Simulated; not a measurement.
Two runs on MnB2

The cell comes from COD entry 1510756, which wasn't checked; take it as a given geometry.

First run: DFT, PBE, all-electron PAW with datasets made for the crystal, scalar-relativistic.

Command: `dft run input.yaml --threads 1 --pin off --max-ram 6144MiB --backend cpu --events-out ev --progress --plain --runs-dir out` The run took 52 s on 1 thread of Arm Neoverse V2, with other jobs on the host, peak memory 0.81 GiB.

```yaml
crystal:
  lattice:
    - [3.0050015855, 0.0, 0.0]
    - [-1.5025007928, 2.6024077115, 0.0]
    - [0.0, 0.0, 3.038]
  atoms:
    - { symbol: Mn, position: [0.0, 0.0, 0.0], spin: 4.0 }
    - { symbol: B, position: [0.3333333333, 0.6666666667, 0.5] }
    - { symbol: B, position: [0.6666666667, 0.3333333333, 0.5] }
magnetization:
  spin_polarized: true
kpoints:
  mp_grid: { grid: [14, 14, 12] }
  band_path:
    path:
      - [0.0, 0.0, 0.0]
      - [0.5, 0.0, 0.0]
      - [0.3333333333, 0.3333333333, 0.0]
      - [0.0, 0.0, 0.0]
      - [0.0, 0.0, 0.5]
      - [0.5, 0.0, 0.5]
      - [0.3333333333, 0.3333333333, 0.5]
      - [0.0, 0.0, 0.5]
      - [0.5, 0.0, 0.5]
    npoints: 8
scf:
  occupations: { method: fermi_dirac, width: 0.05 }
hamiltonian:
  xc: pbe
  pseudopotentials: { kind: all_electron, datasets: crystal }
output:
  forces: true
  stress: true
  eigenvalues: true
  efg: { contact_densities: true }
```

Result: converged; pressure -10.30 GPa; moment 1.93 μB; 9 SCF iterations.

The input is then changed:

```diff
@@ -25,5 +25,6 @@
     npoints: 8
 scf:
-  occupations: { method: fermi_dirac, width: 0.05 }
+  occupations: { method: tetrahedron_uncorrected }
+  lower_state_search: "off"
 hamiltonian:
   xc: pbe
```

(1) What does the second run give?

## Answers

(1) It converged; energy at zero smearing +6.2 meV/atom from the first run; pressure -10.26 GPa; moment 1.91 μB; 19 SCF iterations.
